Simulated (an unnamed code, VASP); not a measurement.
This is a calculation of Ti2O for VASP 6.6.1.

Contents of INCAR:

```
SYSTEM = Ti2O
ALGO = Normal
EDIFF = 1E-6
ENCUT = 520
ISIF = 2
ISMEAR = -1
LASPH = .True.
LCHARG = .False.
LMAXMIX = 4
LMIXTAU = .True.
LREAL = .False.
LWAVE = .False.
METAGGA = R2SCAN
NELM = 80
PREC = Accurate
SIGMA = 0.05
```

The input KPOINTS:

```
k-points
0
Gamma
  10 10 6
  0 0 0
```

Contents of POSCAR:

```
Ti2O
1.0
    2.9194000000      0.0000000000      0.0000000000
   -1.4597000000      2.5282745638      0.0000000000
    0.0000000000      0.0000000000      4.7130000000
Ti O
2 1
Direct
    0.3333333333      0.6666666667      0.7212600000
    0.6666666667      0.3333333333      0.2787400000
    0.0000000000      0.0000000000      0.0000000000
```

The input KPOINTS_OPT:

```
path GMKGALHA,LM,KH
20
line-mode
reciprocal
 0.0000000000  0.0000000000  0.0000000000  G
 0.5000000000  0.0000000000  0.0000000000  M

 0.5000000000  0.0000000000  0.0000000000  M
 0.3333333333  0.3333333333  0.0000000000  K

 0.3333333333  0.3333333333  0.0000000000  K
 0.0000000000  0.0000000000  0.0000000000  G

 0.0000000000  0.0000000000  0.0000000000  G
 0.0000000000  0.0000000000  0.5000000000  A

 0.0000000000  0.0000000000  0.5000000000  A
 0.5000000000  0.0000000000  0.5000000000  L

 0.5000000000  0.0000000000  0.5000000000  L
 0.3333333333  0.3333333333  0.5000000000  H

 0.3333333333  0.3333333333  0.5000000000  H
 0.0000000000  0.0000000000  0.5000000000  A

 0.5000000000  0.0000000000  0.5000000000  L
 0.5000000000  0.0000000000  0.0000000000  M

 0.3333333333  0.3333333333  0.0000000000  K
 0.3333333333  0.3333333333  0.5000000000  H
```

Potentials or basis: VASP PAW PBE potentials, release 64 (Ti_sv, O).

Run with:

```console
$ cat potpaw_PBE.64/Ti_sv/POTCAR potpaw_PBE.64/O/POTCAR > POTCAR
$ mpirun -np 1 vasp_std > vasp.out
```

Question: Translate it to the unnamed code. Potentials there: unnamed-code PAW.

Answer: As run (the cutoff follows the program's own potentials):

input.yaml

```yaml
crystal:
  lattice:
    - [2.9194, 0.0, 0.0]
    - [-1.4597, 2.5282745638, 0.0]
    - [0.0, 0.0, 4.713]
  atoms:
    - { symbol: Ti, position: [0.3333333333, 0.6666666667, 0.72126] }
    - { symbol: Ti, position: [0.6666666667, 0.3333333333, 0.27874] }
    - { symbol: O, position: [0.0, 0.0, 0.0] }
hamiltonian:
  xc: r2scan
  pseudopotentials: { kind: paw }
kpoints:
  mp_grid: { grid: [10, 10, 6] }
  band_path:
    path:
      - [[0.0, 0.0, 0.0], [0.5, 0.0, 0.0], [0.3333333333, 0.3333333333, 0.0], [0.0, 0.0, 0.0], [0.0, 0.0, 0.5], [0.5, 0.0, 0.5], [0.3333333333, 0.3333333333, 0.5], [0.0, 0.0, 0.5]]
      - [[0.5, 0.0, 0.5], [0.5, 0.0, 0.0]]
      - [[0.3333333333, 0.3333333333, 0.0], [0.3333333333, 0.3333333333, 0.5]]
    npoints: 14
scf:
  occupations: { method: fermi_dirac, width: 0.05 }
  n_extra_bands: 7
output:
  forces: true
  stress: true
  eigenvalues: true
  fatbands: false
```

Potentials or basis: unnamed-code PAW.

Launch:

```bash
$ dft run input.yaml --threads 2 --pin off --max-ram 5632MiB --backend cpu --events-out ev --progress --plain --runs-dir out
```

Both were run:

|  | VASP | unnamed code | unnamed code less VASP |
| --- | --- | --- | --- |
| gap on the k mesh at the Fermi level (eV) | none | none | - |
| pressure (GPa) | 10.2 | 9.0 | -1.15 |
| largest component of the traceless stress (GPa) | 5.23 | 5.17 | -0.052 |
| rms of the force components (eV/Å) | 0.473 | 0.492 | +0.0185 |

Atom by atom the forces differ by 0.019 eV/Å (rms over components). A gap of «none» marks a metal or a gap that the smearing closes. The functional is the same, so the differences come from potentials, cutoffs and numerics.

Caveats: semilocal functionals often make such compounds metallic where correlation or magnetic order opens a gap, which also shifts bond lengths; the PAW data sets were made with another functional, which shifts forces and pressure a little (VASP); the PAW data sets come from PBE, with cores solved anew for the run's functional, which leaves a small shift of forces and pressure (unnamed code); forces of over 1 eV/Å show positions far from the minimum, so gaps and moduli don't describe the material at rest (unnamed code).

Run times:

|  | VASP | unnamed code |
| --- | --- | --- |
| wall time | not given | 1.8 s |
| run on | 1 core | 2 threads |
| processor | Intel Xeon 6975P-C (Granite Rapids) | AMD EPYC 9R45 (Zen 5) |
| launch command | `mpirun -np 1 vasp_std > vasp.out` | `dft run input.yaml --threads 2 --pin off --max-ram 5632MiB --backend cpu --events-out ev --progress --plain --runs-dir out` |

Each time is that of a single run on a shared host, so it is rough. A run may also have computed things that aren't shown. The unnamed code was a development build. These times show the scale of the cost.
